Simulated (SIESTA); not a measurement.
PdRh:

```
Pd Rh
1.0
     1.37921    0.79629    4.49525
    -1.37921    0.79629    4.49525
     0.00000   -1.59258    4.49525
Pd Rh
1 1
Direct
  0.00684 0.99841 0.98994
  0.51873 0.48801 0.49523
```

The cell comes from a database or a generator and needn't be the stable form of this composition.

The cell isn't the ideal one: atoms moved at random, drawn with an rms of 0.05 Å.

Base run:

| Quantity | Value |
| --- | --- |
| Program | SIESTA 5.4.2 |
| Functional | PBE |
| Potentials or basis | PseudoDojo 0.4 standard (PBE files) |
| Basis | DZP (energy shift 0.003 Ry; two zetas on semicore shells) |
| Grid cutoff | 800 Ry |
| Energy shift | 0.003 Ry |
| k mesh | 11 × 11 × 11 |
| Occupations | fermi-dirac, width 0.05 eV |
| Spin | no spin polarisation |

Its results: band gap on the k mesh none (metal or under the smearing width); pressure 0.1 GPa; largest force 0.358 eV/Å.

Question: The run is repeated on the same cell with these changes: functional from PBE to PBEsol; potentials or basis from PseudoDojo 0.4 standard (PBE files) to PseudoDojo 0.4 standard (PBEsol files). What comes out?

Answer: Band gap on the k mesh none (metal or under the smearing width); pressure -9.6 GPa; largest force 0.331 eV/Å.

Caveats: the basis of atomic orbitals isn't converged, which shifts pressures, moduli and gaps.

Wall-clock times with 2 atoms in the input: PBEsol single point, 4.2 min on one thread of Intel Xeon Platinum 8488C (Sapphire Rapids); PBE single point, 6.2 min on one thread of AMD EPYC 7R43 (Zen 3). Launch command of the longer: `siesta < PdRh.fdf > PdRh.out 2>&1`. Each time covers all that its run computed. The hosts were shared, so the times are rough.
